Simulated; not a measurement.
## Spin-resolved density of states of TlFeSe2 (I-4m2)

```
Tl Fe Se
1.0
    -1.88680    1.88680    7.14187
     1.88680   -1.88680    7.14187
     1.88680    1.88680   -7.14187
Tl Fe Se
1 1 2
Direct
  0.00000 0.00000 0.00000
  0.25000 0.75000 0.50000
  0.64791 0.64791 0.00000
  0.35209 0.35209 0.00000
```

Geometry: a structure from the Materials Project; nothing is relaxed.

Functional, mesh and filling: LDA, 9×9×9 k mesh, Fermi–Dirac smearing of 0.1 eV. LAPW is all-electron LAPW. Site moments are integrated in spheres about the atoms. Start moments (μB): Fe2 2.7.

Give the density of states by spin, smoothed by a Gaussian of 0.15 eV.


| E − E_F (eV) | majority (states/eV/cell) | minority (states/eV/cell) |
| --- | --- | --- |
| -7.00 | 0.03 | 0.01 |
| -6.60 | 0.61 | 0.34 |
| -6.20 | 1.03 | 1.09 |
| -5.80 | 0.45 | 0.57 |
| -5.40 | 0.27 | 0.29 |
| -5.00 | 0.13 | 0.16 |
| -4.60 | 1.27 | 0.11 |
| -4.20 | 1.61 | 1.24 |
| -3.80 | 4.05 | 0.95 |
| -3.40 | 2.52 | 1.90 |
| -3.00 | 2.71 | 1.65 |
| -2.60 | 2.55 | 2.93 |
| -2.20 | 1.99 | 2.41 |
| -1.80 | 1.15 | 1.37 |
| -1.40 | 1.88 | 1.37 |
| -1.00 | 2.09 | 1.16 |
| -0.60 | 1.86 | 0.06 |
| -0.20 | 1.84 | 2.00 |
| 0.20 | 1.13 | 2.61 |
| 0.60 | 0.79 | 2.95 |
| 1.00 | 0.05 | 2.13 |
| 1.40 | 0.03 | 1.64 |
| 1.80 | 0.27 | 1.04 |
| 2.20 | 0.90 | 0.49 |
| 2.60 | 0.92 | 1.00 |
| 3.00 | 0.99 | 0.95 |
| 3.40 | 0.87 | 1.07 |
| 3.80 | 1.17 | 1.00 |
| 4.20 | 0.78 | 1.15 |
Site moments (μB): Tl1 0.02, Fe2 2.81, Se3 0.08, Se4 0.08. Cell moment 3.35 μB.

Löwdin populations of d and f shells (filled inner shells left out):

```csv
shell,up,down
Fe2 3d,4.72,1.88
```

Further occupied bands lie below the window, the nearest with its top at -10.8 eV.

The runs typed with the search for lower states off end where their start leads. Spin–orbit coupling is left out although heavy atoms are present. These are results for the start and cell typed. The real compound can order otherwise, in a larger cell, or not at all, since semilocal functionals at zero temperature often overstate magnetism.

Cost: the run behind this (4 atoms in its input) needed 8.9 min (wall time) on 2 threads of Arm Neoverse V2, with a peak memory of 1.5 GiB. Launch command: `dft run input.yaml --threads 2 --pin off --max-ram 6144MiB --backend cpu --events-out ev --progress --plain --runs-dir out`. The host was shared, so the time is rough. The program was a development build.
